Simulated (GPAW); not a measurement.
# SiO2 (Cristobalite) (P4_12_12) in GPAW: equation of state with PBEsol

Aim: the equation of state of SiO2 (Cristobalite) with PBEsol.

Everything below comes from runs of GPAW 26.7.0. Logs are shortened: lines on timing, memory, paths and dates and some standing lists are left out, and cuts for length are marked. The log counts tension as positive stress, the text compression.

### 1 Starting point

It takes space group P4_12_12 (No. 92, tetragonal). Conventional cell: a = 4.982 Å, b = 4.982 Å, c = 6.963 Å, α = 90.00°, β = 90.00°, γ = 90.00°. Si (site symmetry 2) has 4 O at 1.60 to 1.61 Å as nearest neighbours. Around O (site symmetry 1) lie 2 Si at 1.60 to 1.61 Å.

### 2 Equation of state, PBEsol

Input file run.py:

```python
from ase import Atoms
from ase.eos import EquationOfState
from ase.io import Trajectory
from ase.units import GPa
from gpaw import GPAW, PW, setup_paths

setup_paths.insert(0, '.')

atoms = Atoms(['Si', 'Si', 'Si', 'Si', 'O', 'O', 'O', 'O', 'O', 'O', 'O', 'O'],
              cell=[[4.982, 0.0, 0.0],
                    [0.0, 4.982, 0.0],
                    [0.0, 0.0, 6.963]],
              scaled_positions=[[0.79897, 0.20103, 0.75],
                                [0.70103, 0.70103, 0.5],
                                [0.20103, 0.79897, 0.25],
                                [0.29897, 0.29897, 0.0],
                                [0.10347, 0.23989, 0.82187],
                                [0.26011, 0.60347, 0.07187],
                                [0.89653, 0.76011, 0.32187],
                                [0.73989, 0.39653, 0.57187],
                                [0.60347, 0.26011, 0.92813],
                                [0.76011, 0.89653, 0.67813],
                                [0.39653, 0.73989, 0.42813],
                                [0.23989, 0.10347, 0.17813]],
              pbc=True)

traj = Trajectory('eos.traj', 'w')
volumes, energies = [], []
for x in [0.94, 0.96, 0.98, 1.0, 1.02, 1.04, 1.06]:
    a = atoms.copy()
    a.set_cell(atoms.cell * x**(1 / 3), scale_atoms=True)
    calc = GPAW(mode=PW(800),
                xc='PBEsol',
                kpts={'size': (4, 4, 3), 'gamma': True},
                occupations={'name': 'fermi-dirac', 'width': 0.05},
                nbands=56,
                convergence={'density': 1e-05, 'energy': 1e-05},
                maxiter=150,
                txt=f'eos-{x:.2f}.txt')
    a.calc = calc
    energies.append(a.get_potential_energy(force_consistent=True))
    volumes.append(a.get_volume())
    p = -a.get_stress()[:3].mean() / GPa
    calc.write(f'eos-{x:.2f}.gpw')
    traj.write(a)
    print(f'{x:.2f} {volumes[-1]:10.4f} A^3 {energies[-1]:14.6f} eV {p:9.3f} GPa', flush=True)

v0, e0, B = EquationOfState(volumes, energies, eos='birchmurnaghan').fit()
print(f'V0 = {v0:.4f} A^3, E0 = {e0:.6f} eV, B0 = {B / GPa:.2f} GPa')
```

Potentials or basis: PAW data sets generated in the run's folder for this functional, pw.

The run is started by

```bash
$ gpaw-setup -f PBEsol O Si
$ OMP_NUM_THREADS=1 python run.py
```

The log of the run:

```text
__  _  _
 | _ |_)|_||  |
 |__||  | ||/\| - 26.7.0

Input parameters:
  mode=PW(ecut=800.0),
  convergence={'density': 1e-05, 'energy': 1e-05},
  kpts=MonkhorstPack(size=(4, 4, 3), gamma=True),
  maxiter=150,
  nbands=56,
  occupations=Occupations(name='fermi-dirac', width=0.05),
  xc=XC(name='PBEsol')

Diagonalizing LCAO Hamiltonian
Converting LCAO to pw mode
    .-----------.
   /|           |
  / |           |
 *  |    O   O  |
 | O|      Si   |
 |  |   O  OSi  |
 |  |         O |
 |  | Si        |
 |  .-----------.
 | /O O        /
 |/  Si       /
 *-----------*

Atoms  # Å, Bohr magnetons
|    | symbol |        x |        y |        z |    initial magnetic moments |
|----|--------|----------|----------|----------|-----------------------------|
|  0 |     Si | 3.899212 | 0.981086 | 5.115644 | ( 0.0000,  0.0000,  0.0000) |
|  1 |     Si | 3.421235 | 3.421235 | 3.410429 | ( 0.0000,  0.0000,  0.0000) |
|  2 |     Si | 0.981086 | 3.899212 | 1.705215 | ( 0.0000,  0.0000,  0.0000) |
|  3 |     Si | 1.459063 | 1.459063 | 0.000000 | ( 0.0000,  0.0000,  0.0000) |
|  4 |      O | 0.504964 | 1.170735 | 5.605859 | ( 0.0000,  0.0000,  0.0000) |
|  5 |      O | 1.269414 | 2.945113 | 0.490215 | ( 0.0000,  0.0000,  0.0000) |
|  6 |      O | 4.375334 | 3.709563 | 2.195430 | ( 0.0000,  0.0000,  0.0000) |
|  7 |      O | 3.610884 | 1.935185 | 3.900644 | ( 0.0000,  0.0000,  0.0000) |
|  8 |      O | 2.945113 | 1.269414 | 6.330643 | ( 0.0000,  0.0000,  0.0000) |
|  9 |      O | 3.709563 | 4.375334 | 4.625428 | ( 0.0000,  0.0000,  0.0000) |
| 10 |      O | 1.935185 | 3.610884 | 2.920214 | ( 0.0000,  0.0000,  0.0000) |
| 11 |      O | 1.170735 | 0.504964 | 1.214999 | ( 0.0000,  0.0000,  0.0000) |

Unit cell  # Å
| periodic |        x |        y |        z |  lengths |    angles |
|----------|----------|----------|----------|----------|-----------|
|      yes | 4.880298 | 0.000000 | 0.000000 | 4.880298 | 90.000000 |
|      yes | 0.000000 | 4.880298 | 0.000000 | 4.880298 | 90.000000 |
|      yes | 0.000000 | 0.000000 | 6.820858 | 6.820858 | 90.000000 |

Number of symmetries: 2
Symmetry operations  # r_c * U_cc + t_c -> r_c
|   | kind |            matrix            |
|---|------|------------------------------|
| 0 |  E   |  1, 0, 0,  0, 1, 0,  0, 0, 1 |
| 1 |  C2  |  0, 1, 0,  1, 0, 0,  0, 0,-1 |

BZ-sampling:
  Number of BZ points: 48
  Number of IBZ points: 17

  Monkhorst-Pack size: [4, 4, 3]
  Monkhorst-Pack shift: [0.125, 0.125, 0.0]

K-points  # in reciprocal-cell coordinates
|     |                                coordinates |     weight |
|-----|--------------------------------------------|------------|
|   0 | (  0.00000000,   0.00000000,   0.00000000) | 0.02083333 |
|   1 | (  0.00000000,   0.00000000,   0.33333333) | 0.04166667 |
|   2 | (  0.25000000,  -0.25000000,  -0.33333333) | 0.04166667 |
|   3 | (  0.25000000,  -0.25000000,   0.00000000) | 0.04166667 |
|   4 | (  0.25000000,  -0.25000000,   0.33333333) | 0.04166667 |
|   5 | (  0.25000000,   0.00000000,  -0.33333333) | 0.08333333 |
|   6 | (  0.25000000,   0.00000000,   0.00000000) | 0.08333333 |
|   7 | (  0.25000000,   0.00000000,   0.33333333) | 0.08333333 |
|   8 | (  0.25000000,   0.25000000,   0.00000000) | 0.04166667 |
|   9 | (  0.25000000,   0.25000000,   0.33333333) | 0.08333333 |
| ... |                                            |            |
|  16 | (  0.50000000,   0.50000000,   0.33333333) | 0.04166667 |

Plane wave coefficients: 8399
Cutoff: 800.0 eV

Spin-components: 1 (collinear spins)
Bands:           56
Projectors:      60
Spin-degeneracy: 2
Datatype:        complex128

Parallelization:
  kpt:    1
  domain: 1
  band:   1

Density:
  Valence electrons: 64.0
  Components: 1
  Grid points: [32 32 45]
  Charge: 0.0  # |e|

Potential:
  Grid points: [32 32 45]

species:
  Si:
    name:    Silicon
    Z:       14.0
    valence: 4
    core:    10
    charge:  0.0  # [|e|]
    compensation charges:
      type: gauss
      rc: 0.33  # [Å]
      lmax: 2
    cutoffs:
      filter: 1.86  # [Å]
      core: 2.06  # [Å]
    projectors
    | kind |    occ | energy [eV] | rcut [Å] |
    |------|--------|-------------|----------|
    |   3s |  2.000 |     -10.768 |    1.058 |
    |   3p |  2.000 |      -4.057 |    1.058 |
    |    s |        |      16.444 |    1.058 |
    |    p |        |      23.155 |    1.058 |
    |    d |        |       0.000 |    1.058 |

    Using partial waves for Si as LCAO basis

  O:
    name:    Oxygen
    Z:       8.0
    valence: 6
    core:    2
    charge:  0.0  # [|e|]
    compensation charges:
      type: gauss
      rc: 0.21  # [Å]
      lmax: 2
    cutoffs:
      filter: 1.17  # [Å]
      core: 0.83  # [Å]
    projectors
    | kind |    occ | energy [eV] | rcut [Å] |
    |------|--------|-------------|----------|
    |   2s |  2.000 |     -23.808 |    0.688 |
    |   2p |  4.000 |      -8.972 |    0.598 |
    |    s |        |       3.404 |    0.688 |
    |    p |        |      18.239 |    0.598 |
    |    d |        |       0.000 |    0.619 |

    Using partial waves for O as LCAO basis

Reference energy: -47758.522332  # eV

eigensolver:
  PPCG
  Converge bands: occupied
  niter=2

density mixing:
  MSR1-Mixer
  Pratt-step length: 0.05
  Maximum mixing coefficient: 0.75
  Old densities: 10
  SVD Regularization: 0.005
  Good broyden scale: 1.0
  Trust region scale: 1.0
  Backstep threshold: 4.0
  History deletion threshold: 6.0
  Fourier metric: weight=20.0, sigma=0.015

occupation numbers:
  Fermi-Dirac:
    width: 0.0500  # eV

poisson solver:
  ecut: 6400.0  # eV

xc functional:
  name: PBEsol with 2 nearest neighbor stencil

convergence criteria:
[... 6 lines left out ...]
|iter     | |      energy | eigst |  dens |
|---------|-|-------------|-------|-------|
|iter:   1| | -109.673971 | +0.64 |       |
|iter:   2| | -107.319374 | -1.34 | -0.69 |
|iter:   3| |  -98.360783 | -0.55 | -0.74 |
|iter:   4| |  -98.427820 | -2.46 | -1.41 |
|iter:   5| |  -98.475142 | -3.16 | -1.69 |
|iter:   6| |  -98.475353 | -4.94 | -2.81 |
|iter:   7| |  -98.475400c| -5.86 | -3.32 |
|iter:   8| |  -98.475396c| -6.57 | -3.83 |
|iter:   9| |  -98.475397c| -7.90c| -4.22 |
|iter:  10| |  -98.475397c| -8.15c| -5.06c|

Converged in 10 steps
Energy contributions relative to reference atoms: (reference = -47758.522332)

Energy contributions:
  Kinetic:         176.191286
  Coulomb:        -157.908281
  Zero:              1.607430
  External:          0.000000
  Xc:             -118.365831
  Entropy:          -0.000000
  Spinorbit:         0.000000
  ----------------------------
  Free energy:     -98.475397
  Extrapolated:    -98.475397

dipole moment: (-0.000022, -0.000022, -14.528620)  # |e|*Ang

Fermi level: 2.167
Eigenvalues  # (at kpt = [0.000, 0.000, 0.000])
| band index |      eig [eV] | occ [0-2] |
|------------|---------------|-----------|
|          0 |       -19.046 |     2.000 |
|        ... |               |           |
|         24 |        -1.194 |     2.000 |
|         25 |        -0.746 |     2.000 |
|         26 |        -0.746 |     2.000 |
|         27 |        -0.511 |     2.000 |
|         28 |         0.026 |     2.000 |
|         29 |         0.455 |     2.000 |
[... 8 lines left out ...]
|         38 |        10.964 |     0.000 |
|         39 |        12.204 |     0.000 |
|        ... |               |           |
|         55 |        17.040 |     0.000 |

Gap: 6.031 eV
Transition (v -> c):
  (s=0, k=0, n=31, [0.00, 0.00, 0.00]) -> (s=0, k=0, n=32, [0.00, 0.00, 0.00])
No difference between direct/indirect transitions

Stress tensor  # eV/Ang^3
|         x |         y |         z |
|-----------|-----------|-----------|
| -0.126711 | -0.000000 |  0.000001 |
| -0.000000 | -0.126711 | -0.000001 |
|  0.000001 | -0.000001 | -0.134763 |

# Writing to eos-0.94.gpw (mode='')
```

It took 20 min on 1 thread of Arm Neoverse V2, shared host; peak memory 0.74 GiB.

What came out:

```yaml
Equilibrium_volume: 15.00 Å³/atom
Bulk_modulus_at_fixed_shape_and_positions: 164 GPa
Pressure_derivative_of_the_bulk_modulus: 4.1
```

Energy against volume, from the lowest point:
| volume (Å³/atom) | energy (meV/atom) |
| --- | --- |
| 13.538 | 87.26 |
| 13.826 | 54.37 |
| 14.114 | 29.98 |
| 14.402 | 13.23 |
| 14.690 | 3.46 |
| 14.978 | 0.00 |
| 15.266 | 2.25 |

Caveat: the cell was scaled at fixed shape and fractional positions, which overstates the stiffness of a crystal with free parameters, most of all of layers and chains; the cell was measured hot, at 340 K.

### 3 For comparison

An earlier run on the cell as given: functional PBE; potentials or basis GPAW PAW data sets (gpaw-data 1.2.1); cutoff 800 eV; basis pw; k mesh 6 × 6 × 4; occupations fermi-dirac, width 0.05 eV; no spin polarisation.

- Pressure: 9.5 GPa
- Largest force: 0.638 eV/Å
- Band gap on the k mesh: 5.79 eV, direct
